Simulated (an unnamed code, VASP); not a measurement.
HgSe: VASP beside the unnamed code

```
Hg Se
1.0
     0.00000    2.90461    2.96270
     2.90461    0.00000    2.96270
     2.90461    2.90461    0.00000
Hg Se
1 1
Direct
  0.00000 0.00000 0.00000
  0.50000 0.50000 0.50000
```

Change from the starting cell: strain = 0.02.

Alike in both runs: task single point; functional PBE; k mesh 8 × 8 × 8; occupations fermi-dirac, width 0.05 eV; no spin polarisation.

|  | VASP | unnamed code |
| --- | --- | --- |
| version | VASP 6.6.1 | unnamed code |
| potentials or method | VASP PAW PBE potentials, release 64 (Hg, Se) | unnamed-code PAW |
| plane-wave cutoff (eV) | 520 | 420 |
| valence electrons in the cell | 18 | 36 |

```tsv
	VASP	unnamed code	unnamed code less VASP
gap on the k mesh at the Fermi level (eV)	none	none	-
pressure (GPa)	-1.2	-1.4	-0.24
largest component of the traceless stress (GPa)	0.12	0.09	-0.029
```

A gap of «none» marks a metal or a gap that the smearing closes. The functional is the same, so the differences come from potentials, cutoffs and numerics. The two sets of potentials don't hold the same shells in valence.

The runs have no spin-orbit coupling, so splittings on Hg are missing.

How long it took:

|  | VASP | unnamed code |
| --- | --- | --- |
| wall time | not given | 1.7 s |
| run on | 1 core | 2 threads |
| processor | Intel Xeon Platinum 8175M (Skylake/Cascade Lake) | Arm Neoverse V2 |
| launch command | `mpirun -np 1 vasp_std > vasp.out` | `dft run input.yaml --threads 2 --pin off --max-ram 5632MiB --backend cpu --events-out ev --progress --plain --runs-dir out` |

Each time is that of a single run on a shared host, so it is rough. A run may also have computed things that aren't shown. The unnamed code was a development build. These times show the scale of the cost.
